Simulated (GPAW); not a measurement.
# HgTe (Coloradoite) (F-43m) in GPAW: notebook

One crystal, HgTe (Coloradoite), is run at these levels: r4SCAN, BLYP+D3(BJ), BLYP+D4, revPBE, BP86; tasks: equation of state.

Program: GPAW 26.7.0. These are calculated values, not measurements. Logs are shortened: lines on timing, memory, paths and dates and some standing lists are left out, and cuts for length are marked. The log counts tension as positive stress, the text compression.

## 1. The structure

Symmetry: F-43m, No. 216, cubic system. The conventional cell has a = 6.429 Å, b = 6.429 Å, c = 6.429 Å, α = 90.00°, β = 90.00°, γ = 90.00°. Around Hg (site symmetry -43m) lie 4 Te at 2.78 Å. Around Te (site symmetry -43m) lie 4 Hg at 2.78 Å.

## 2. Equation of state, r4SCAN

run.py

```python
from ase.eos import EquationOfState
from ase.io import Trajectory, read
from ase.units import GPa
from gpaw import GPAW, PW

atoms = read('HgTe.cif')

traj = Trajectory('eos.traj', 'w')
volumes, energies = [], []
for x in [0.94, 0.96, 0.98, 1.0, 1.02, 1.04, 1.06]:
    a = atoms.copy()
    a.set_cell(atoms.cell * x**(1 / 3), scale_atoms=True)
    calc = GPAW(mode=PW(600),
                xc='MGGA_X_R4SCAN+MGGA_C_R2SCAN',
                kpts={'size': (6, 6, 6), 'gamma': True},
                occupations={'name': 'fermi-dirac', 'width': 0.05},
                nbands=18,
                convergence={'density': 1e-05, 'energy': 1e-05},
                maxiter=150,
                txt=f'eos-{x:.2f}.txt')
    a.calc = calc
    energies.append(a.get_potential_energy(force_consistent=True))
    volumes.append(a.get_volume())
    p = -a.get_stress()[:3].mean() / GPa
    calc.write(f'eos-{x:.2f}.gpw')
    traj.write(a)
    print(f'{x:.2f} {volumes[-1]:10.4f} A^3 {energies[-1]:14.6f} eV {p:9.3f} GPa', flush=True)

v0, e0, B = EquationOfState(volumes, energies, eos='birchmurnaghan').fit()
print(f'V0 = {v0:.4f} A^3, E0 = {e0:.6f} eV, B0 = {B / GPa:.2f} GPa')
```

HgTe.cif

```cif
data_HgTe
_cell_length_a 4.54598950
_cell_length_b 4.54598950
_cell_length_c 4.54598950
_cell_angle_alpha 60.00000000
_cell_angle_beta 60.00000000
_cell_angle_gamma 60.00000000
_space_group_name_H-M_alt 'P1'
_space_group_name_Hall 'P 1'
_space_group_IT_number 1
loop_
_space_group_symop_operation_xyz
'x,y,z'
loop_
_atom_site_label
_atom_site_type_symbol
_atom_site_symmetry_multiplicity
_atom_site_Wyckoff_symbol
_atom_site_fract_x
_atom_site_fract_y
_atom_site_fract_z
_atom_site_occupancy
Hg1 Hg 1 a 0.0000000000 0.0000000000 0.0000000000 1
Te1 Te 1 a 0.7500000000 0.7500000000 0.7500000000 1
```

Potentials or basis: GPAW PAW data sets (gpaw-data 1.2.1), pw.

Started as:

```console
$ OMP_NUM_THREADS=1 python run.py
```

Log:

```text
__  _  _
 | _ |_)|_||  |
 |__||  | ||/\| - 26.7.0

Input parameters:
  mode=PW(ecut=600.0),
  convergence={'density': 1e-05, 'energy': 1e-05},
  kpts=MonkhorstPack(size=(6, 6, 6), gamma=True),
  maxiter=150,
  nbands=18,
  occupations=Occupations(name='fermi-dirac', width=0.05),
  xc=XC(name='MGGA_X_R4SCAN+MGGA_C_R2SCAN')

Diagonalizing LCAO Hamiltonian
Converting LCAO to pw mode

                          Te

       Hg

Atoms  # Å, Bohr magnetons
|   | symbol |        x |        y |        z |    initial magnetic moments |
|---|--------|----------|----------|----------|-----------------------------|
| 0 |     Hg | 0.000000 | 0.000000 | 0.000000 | ( 0.0000,  0.0000,  0.0000) |
| 1 |     Te | 6.726825 | 3.883734 | 2.746215 | ( 0.0000,  0.0000,  0.0000) |

Unit cell  # Å
| periodic |        x |        y |        z |  lengths |    angles |
|----------|----------|----------|----------|----------|-----------|
|      yes | 4.484550 | 0.000000 | 0.000000 | 4.484550 | 60.000000 |
|      yes | 2.242275 | 3.883734 | 0.000000 | 4.484550 | 60.000000 |
|      yes | 2.242275 | 1.294578 | 3.661619 | 4.484550 | 60.000000 |

Number of symmetries: 24
Symmetry operations  # r_c * U_cc + t_c -> r_c
|    | kind |            matrix            |
|----|------|------------------------------|
|  0 |  E   |  1, 0, 0,  0, 1, 0,  0, 0, 1 |
|  1 |  σ   |  1, 0, 0,  0, 0, 1,  0, 1, 0 |
|  2 |  σ   |  1, 0,-1,  0, 1,-1,  0, 0,-1 |
|  3 |  C3  |  1, 0,-1,  0, 0,-1,  0, 1,-1 |
|  4 |  C3  |  1,-1, 0,  0,-1, 1,  0,-1, 0 |
|  5 |  σ   |  1,-1, 0,  0,-1, 0,  0,-1, 1 |
|  6 |  σ   |  0, 1, 0,  1, 0, 0,  0, 0, 1 |
|  7 |  C3  |  0, 1, 0,  0, 0, 1,  1, 0, 0 |
|  8 |  C2  |  0, 1,-1,  1, 0,-1,  0, 0,-1 |
|  9 |  S4  |  0, 1,-1,  0, 0,-1,  1, 0,-1 |
| 10 |  C3  |  0, 0, 1,  1, 0, 0,  0, 1, 0 |
| 11 |  σ   |  0, 0, 1,  0, 1, 0,  1, 0, 0 |
| 12 |  S4  |  0, 0,-1,  1, 0,-1,  0, 1,-1 |
| 13 |  C3  |  0, 0,-1,  0, 1,-1,  1, 0,-1 |
| 14 |  S4  |  0,-1, 1,  1,-1, 0,  0,-1, 0 |
| 15 |  C2  |  0,-1, 1,  0,-1, 0,  1,-1, 0 |
| 16 |  C3  |  0,-1, 0,  1,-1, 0,  0,-1, 1 |
| 17 |  S4  |  0,-1, 0,  0,-1, 1,  1,-1, 0 |
| 18 |  S4  | -1, 1, 0, -1, 0, 1, -1, 0, 0 |
| 19 |  C3  | -1, 1, 0, -1, 0, 0, -1, 0, 1 |
| 20 |  C3  | -1, 0, 1, -1, 1, 0, -1, 0, 0 |
| 21 |  S4  | -1, 0, 1, -1, 0, 0, -1, 1, 0 |
| 22 |  σ   | -1, 0, 0, -1, 1, 0, -1, 0, 1 |
| 23 |  C2  | -1, 0, 0, -1, 0, 1, -1, 1, 0 |

BZ-sampling:
  Number of BZ points: 216
  Number of IBZ points: 16

  Monkhorst-Pack size: [6, 6, 6]
  Monkhorst-Pack shift: [0.08333333333333333, 0.08333333333333333, 0.08333333333333333]

K-points  # in reciprocal-cell coordinates
|     |                                coordinates |     weight |
|-----|--------------------------------------------|------------|
|   0 | (  0.00000000,   0.00000000,   0.00000000) | 0.00462963 |
|   1 | (  0.16666667,   0.16666667,   0.00000000) | 0.02777778 |
|   2 | (  0.16666667,   0.16666667,   0.16666667) | 0.03703704 |
|   3 | (  0.33333333,   0.16666667,   0.16666667) | 0.05555556 |
|   4 | (  0.33333333,   0.33333333,  -0.33333333) | 0.05555556 |
|   5 | (  0.33333333,   0.33333333,   0.00000000) | 0.02777778 |
|   6 | (  0.33333333,   0.33333333,   0.16666667) | 0.11111111 |
|   7 | (  0.33333333,   0.33333333,   0.33333333) | 0.03703704 |
|   8 | (  0.50000000,   0.33333333,  -0.33333333) | 0.11111111 |
|   9 | (  0.50000000,   0.33333333,  -0.16666667) | 0.05555556 |
| ... |                                            |            |
|  15 | (  0.50000000,   0.50000000,   0.50000000) | 0.01851852 |

Plane wave coefficients: 2158
Cutoff: 600.0 eV

Spin-components: 1 (collinear spins)
Bands:           18
Projectors:      11
Spin-degeneracy: 2
Datatype:        complex128

Parallelization:
  kpt:    1
  domain: 1
  band:   1

Density:
  Valence electrons: 24.0
  Components: 1
  Grid points: [27 27 27]
  Charge: 0.0  # |e|

Potential:
  Grid points: [27 27 27]

species:
  Hg:
    name:    Mercury
    Z:       80.0
    valence: 18
    core:    62
    charge:  0.0  # [|e|]
    compensation charges:
      type: gauss
      rc: 0.41  # [Å]
      lmax: 2
    cutoffs:
      filter: 2.17  # [Å]
      core: 2.06  # [Å]
    projectors
    | kind |    occ | energy [eV] | rcut [Å] |
    |------|--------|-------------|----------|
    |   6s |  2.000 |      -6.783 |    1.307 |
    |   5p |  6.000 |     -66.572 |    1.291 |
    |   6p |  0.000 |      -1.056 |    1.291 |
    |   5d | 10.000 |      -9.891 |    1.302 |
    |    s |        |      20.429 |    1.307 |
    |    d |        |      17.320 |    1.302 |

    Using partial waves for Hg as LCAO basis

  Te:
    name:    Tellurium
    Z:       52.0
    valence: 6
    core:    46
    charge:  0.0  # [|e|]
    compensation charges:
      type: gauss
      rc: 0.36  # [Å]
      lmax: 2
    cutoffs:
      filter: 2.09  # [Å]
      core: 3.17  # [Å]
    projectors
    | kind |    occ | energy [eV] | rcut [Å] |
    |------|--------|-------------|----------|
    |   5s |  2.000 |     -15.089 |    1.180 |
    |   5p |  4.000 |      -5.955 |    1.196 |
    |    s |        |      12.123 |    1.180 |
    |    p |        |      21.256 |    1.196 |
    |    d |        |       0.000 |    1.238 |

    Using partial waves for Te as LCAO basis

Reference energy: -717946.462161  # eV

eigensolver:
  PPCG
  Converge bands: occupied
  niter=2

density mixing:
  MSR1-Mixer
  Pratt-step length: 0.05
  Maximum mixing coefficient: 0.75
  Old densities: 10
  SVD Regularization: 0.005
  Good broyden scale: 1.0
  Trust region scale: 1.0
  Backstep threshold: 4.0
  History deletion threshold: 6.0
  Fourier metric: weight=20.0, sigma=0.015

occupation numbers:
  Fermi-Dirac:
    width: 0.0500  # eV

poisson solver:
  ecut: 4800.0  # eV

xc functional:
  name: MGGA_X_R4SCAN+MGGA_C_R2SCAN with 2 nearest neighbor stencil

convergence criteria:
- Maximum integral of absolute [dens]ity change: 1e-05 electrons / valence electron
- Maximum [total energy] change in last 3 cyles: 1e-05 eV / valence electron
- Maximum integral of absolute [eigenst]ate change: 4e-08 eV^2 / valence electron
maximum number of iterations: 150

SCF iterations
|iter     | |      energy | eigst |  dens |
|---------|-|-------------|-------|-------|
|iter:   1| |  -67.953374 | +0.05 |       |
|iter:   2| |  -63.314250 | -0.97 | -1.42 |
|iter:   3| |  -63.216768 | -1.89 | -1.53 |
|iter:   4| |  -63.220401 | -1.96 | -1.72 |
|iter:   5| |  -63.262812 | -2.35 | -1.98 |
|iter:   6| |  -63.300350 | -2.21 | -2.14 |
|iter:   7| |  -63.303299 | -2.94 | -2.53 |
|iter:   8| |  -63.303366 | -4.54 | -3.34 |
|iter:   9| |  -63.303378c| -4.58 | -3.62 |
|iter:  10| |  -63.303389c| -5.42 | -3.48 |
|iter:  11| |  -63.303390c| -6.19 | -4.11 |
|iter:  12| |  -63.303390c| -6.83 | -4.53 |
|iter:  13| |  -63.303390c| -7.42c| -4.91 |
|iter:  14| |  -63.303390c| -8.24c| -5.28c|

Converged in 14 steps
Energy contributions relative to reference atoms: (reference = -717946.462161)

Energy contributions:
  Kinetic:          41.198598
  Coulomb:         -34.634864
  Zero:             -2.214893
  External:          0.000000
  Xc:              -67.651775
  Entropy:          -0.000913
  Spinorbit:         0.000000
  ----------------------------
  Free energy:     -63.303847
  Extrapolated:    -63.303390

dipole moment: (-24.303755, -14.031779, -9.921966)  # |e|*Ang

Fermi level: 5.062
Eigenvalues  # (at kpt = [0.000, 0.000, 0.000])
| band index |      eig [eV] | occ [0-2] |
|------------|---------------|-----------|
|          0 |       -60.423 |     2.000 |
|        ... |               |           |
|          5 |        -3.163 |     2.000 |
|          6 |        -3.163 |     2.000 |
|          7 |        -2.495 |     2.000 |
|          8 |        -2.495 |     2.000 |
|          9 |         4.406 |     2.000 |
|         10 |         5.026 |     1.341 |
|         11 |         5.026 |     1.338 |
|         12 |         5.027 |     1.337 |
|         13 |         9.281 |     0.000 |
|         14 |         9.281 |     0.000 |
|         15 |         9.281 |     0.000 |
|         16 |        11.682 |     0.000 |
|         17 |        15.180 |     0.000 |

No gap
No difference between direct/indirect transitions

Stress tensor  # eV/Ang^3
|         x |         y |         z |
|-----------|-----------|-----------|
| -0.025739 |  0.000000 |  0.000000 |
|  0.000000 | -0.025739 |  0.000000 |
|  0.000000 |  0.000000 | -0.025739 |

# Writing to eos-0.96.gpw (mode='')
```

stdout:

```text
0.94    62.4451 A^3     -63.263905 eV     5.453 GPa
0.96    63.7737 A^3     -63.303847 eV     4.124 GPa
0.98    65.1023 A^3     -63.333224 eV     2.948 GPa
1.00    66.4309 A^3     -63.353547 eV     1.910 GPa
1.02    67.7595 A^3     -63.365675 eV     0.990 GPa
1.04    69.0882 A^3     -63.370635 eV     0.171 GPa
1.06    70.4168 A^3     -63.368923 eV    -0.561 GPa
V0 = 69.4013 A^3, E0 = -63.370737 eV, B0 = 39.58 GPa
```

eos-0.94.txt:

```text
SCF iterations
|iter     | |      energy | eigst |  dens |
|---------|-|-------------|-------|-------|
|iter:   1| |  -67.888975 | +0.07 |       |
|iter:   2| |  -63.292302 | -0.96 | -1.42 |
|iter:   3| |  -63.180252 | -1.83 | -1.52 |
|iter:   4| |  -63.179481 | -1.98 | -1.72 |
|iter:   5| |  -63.220390 | -2.37 | -1.99 |
[... 41 lines left out ...]
|         13 |         9.506 |     0.000 |
|         14 |         9.506 |     0.000 |
|         15 |         9.506 |     0.000 |
|         16 |        11.949 |     0.000 |
|         17 |        15.465 |     0.000 |

No gap
No difference between direct/indirect transitions

Stress tensor  # eV/Ang^3
|         x |         y |         z |
|-----------|-----------|-----------|
| -0.034032 |  0.000000 |  0.000000 |
|  0.000000 | -0.034032 |  0.000000 |
|  0.000000 | -0.000000 | -0.034032 |

# Writing to eos-0.94.gpw (mode='')
```

Wall time 8.4 min (1 thread of Arm Neoverse V1, shared host); peak memory 1 GiB.

What came out:

- Equilibrium volume: 34.70 Å³/atom (rough: see the caveat)
- Bulk modulus: 40 GPa (rough)

Energy against volume, from the lowest point:
| volume (Å³/atom) | energy (meV/atom) |
| --- | --- |
| 31.223 | 53.36 |
| 31.887 | 33.39 |
| 32.551 | 18.71 |
| 33.215 | 8.54 |
| 33.880 | 2.48 |
| 34.544 | 0.00 |
| 35.208 | 0.86 |

Caveat: the PAW data sets were made with another functional, which shifts forces and pressure a little. The run has no spin-orbit coupling, so splittings on Hg, Te are missing.

(Part 1 of 3 ends here.)
